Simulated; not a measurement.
Crystal: RbCl.

```
CELL_PARAMETERS angstrom
3.93597 0.00000 0.00000
0.00000 3.93597 0.00000
0.00000 0.00000 3.93597
ATOMIC_POSITIONS crystal
Rb 0.00000 0.00000 0.00000
Cl 0.50000 0.50000 0.50000
```

Measurements of this composition are mostly on another form, of space group No. 225.

Base run:

```yaml
Program: an electronic-structure code
Functional: HSE06 form with a typed share of exact exchange
Potentials_or_basis: built-in PAW
Cutoff: "420 eV (not typed: the program's choice for these potentials)"
k_mesh: 4 × 4 × 4
Occupations: fermi-dirac, width 0.05 eV
Spin: no spin polarisation
```

Its results: band gap on the k mesh 5.54 eV, indirect (least direct gap 5.64 eV); pressure 0.6 GPa.

Question: The run is repeated on the same cell with these changes: screening (1/å) from 0.6 to 0.1. What comes out?

Answer: Band gap on the k mesh 6.66 eV, indirect (least direct gap 6.76 eV); pressure 0.5 GPa.

Caveats: the PAW data sets come from PBE, with cores solved anew for the run's functional, which leaves a small shift of forces and pressure; the thresholds are loose for stress.

A k mesh can miss the band edges.

Timing: of two timed runs behind this (inputs of 2 atoms), the shorter needed 8.4 s of wall time and the longer 8.5 s, on 2 threads of Intel Xeon Platinum 8223CL (Skylake/Cascade Lake). The hosts were shared with other jobs. The program was a development build.
